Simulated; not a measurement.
## Sb: the effect of functional

Crystal: Sb.

```
Sb
1.0
    -1.89597    1.89597    1.89597
     1.89597   -1.89597    1.89597
     1.89597    1.89597   -1.89597
Sb
1
Direct
  0.00000 0.00000 0.00000
```

This isn't the form of Sb at room conditions, which is rhombohedral.

The cell isn't the ideal one: volume scaled by 1.04.

Alike in all runs:

| Item | Value |
| --- | --- |
| Program | unnamed code |
| Task | single point |
| Potentials or basis | all-electron LAPW, scalar-relativistic |
| Cutoff | 166 eV (chosen from the basis error) |
| Basis error allowed | 0.001 eV/atom |
| k mesh | 10 × 10 × 10 |
| Occupations | fermi-dirac, width 0.05 eV |
| Spin | no spin polarisation |

| functional | pressure (GPa) |
| --- | --- |
| LDA | -3.6 |
| PBEsol | -2.4 |
| r2SCAN | ? |

Task: What does the run with functional r2SCAN give?

Result: Pressure -0.1 GPa.

Wall-clock times: LDA single point, 1.2 s; PBEsol single point, 1.2 s; r2SCAN single point, 1.7 s. They ran on one thread of AMD EPYC 9R45 (Zen 5). Each time covers all that its run computed. The hosts were shared, and the program was a development build.
